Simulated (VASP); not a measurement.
Write the native input for VASP 6.6.1 that does the following.

* Task: relaxation of cell and atoms
* Functional: PBE
* Potentials or basis: VASP PAW PBE potentials, release 64 (Zr_sv, O)
* Cutoff: 900 eV
* k mesh: 5 × 5 × 3
* Occupations: fermi-dirac, width 0.05 eV
* Spin: no spin polarisation
* Further INCAR settings: ALGO = Normal; EDIFF = 1e-07; IBRION = 2; EDIFFG = -0.005; NSW = 40; ISIF = 3

The structure of ZrO2 lies in POSCAR:

```
ZrO2
1.0
    6.6350096902     -1.9927788869      0.0000000000
    6.6350096902      1.9927788869      0.0000000000
   -2.0763673399      0.0000000000      6.7443524632
Zr O
4 8
Direct
    0.8989774700      0.8989774700      0.7882500200
    0.8072348800      0.8072348800      0.2120479800
    0.1927651200      0.1927651200      0.7879520200
    0.1010225300      0.1010225300      0.2117499800
    0.9410037300      0.9410037300      0.1218895800
    0.3559217800      0.3559217800      0.7907485600
    0.8701711000      0.8701711000      0.4954538500
    0.7397612800      0.7397612800      0.8540322100
    0.2602387200      0.2602387200      0.1459677900
    0.1298289000      0.1298289000      0.5045461500
    0.6440782200      0.6440782200      0.2092514400
    0.0589962700      0.0589962700      0.8781104200
```

The cell comes from a database or a generator and needn't be the stable form of this composition.

These files were run (other wordings do the same):

INCAR

```
SYSTEM = ZrO2
PREC = Accurate
ENCUT = 900
EDIFF = 1E-7
ISMEAR = -1
SIGMA = 0.05
LREAL = .False.
LASPH = .True.
NELM = 100
ALGO = Normal
ISIF = 3
LWAVE = .False.
LCHARG = .False.
GGA = PE
IBRION = 2
NSW = 40
EDIFFG = -0.005
```

KPOINTS

```
regular mesh
0
Gamma
  5 5 3
  0 0 0
```

Potentials or basis: VASP PAW PBE potentials, release 64 (Zr_sv, O).

Command:

```sh
$ cat potpaw_PBE.64/Zr_sv/POTCAR potpaw_PBE.64/O/POTCAR > POTCAR
$ mpirun -np 1 vasp_std > vasp.out
```

Results of the run:

```json
{
  "Relaxed volume": "15.11 Å³/atom",
  "Relaxed cell": "a = 6.961 Å, b = 6.961 Å, c = 7.101 Å, α = 106.36°, β = 106.36°, γ = 33.46°",
  "Space group after relaxing (to 0.05 Å)": "C2/m (No. 12)",
  "Energy gained by relaxing": "2.4 meV/atom",
  "Ionic steps": "14",
  "Pressure after relaxing": "0.0 GPa",
  "Largest force after relaxing": "0.003 eV/Å",
  "Band gap on the k mesh": "4.38 eV, indirect (least direct gap 4.57 eV)"
}
```

Caveat: an odd mesh through Γ misses points on the zone boundary, where band edges often lie.

Wall time 75 min on 1 thread of Intel(R) Xeon(R) 6975P-C (Granite Rapids), with other jobs on the host, peak memory 1 GiB.
